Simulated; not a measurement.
TiO2 (Anatase):

```xyz
6
Lattice="-1.8921 1.8921 4.7573 1.8921 -1.8921 4.7573 1.8921 1.8921 -4.7573" Properties=species:S:1:pos:R:3 pbc="T T T"
Ti    0.0000    1.8921    2.3786
Ti    0.0000    0.0000    0.0000
O     0.0000    0.0000    7.5346
O     0.0000    1.8921    0.3987
O     0.0000    1.8921    4.3586
O     0.0000    0.0000    1.9800
```

Base run:

* Program: an electronic-structure code
* Functional: r2SCAN
* Potentials or basis: all-electron LAPW, scalar-relativistic
* Cutoff: 384 eV
* Density cutoff: 1536 eV
* Basis error allowed: 0.002 eV/atom
* k mesh: 10 × 10 × 10
* Occupations: fermi-dirac, width 0.05 eV
* Spin: no spin polarisation

Its results: band gap on the k mesh 2.51 eV, indirect (least direct gap 2.85 eV); pressure 0.4 GPa; largest force 0.007 eV/Å.

The run is repeated on the same cell with these changes: functional from r2SCAN to PBE. What comes out?

Band gap on the k mesh 2.13 eV, indirect (least direct gap 2.46 eV); pressure 5.2 GPa; largest force 0.105 eV/Å.

r2SCAN gives the wider gap, since meta-GGAs in the generalised Kohn-Sham scheme recover part of the derivative discontinuity.

Not every run made on this cell is shown here.

Wall-clock times with 6 atoms in the input: r2SCAN band structure, 50 s; PBE band structure, 53 s. They ran on 4 threads of Arm Neoverse V1. This isn't a like-for-like benchmark. The hosts were shared, so the times are rough. The program was a development build.
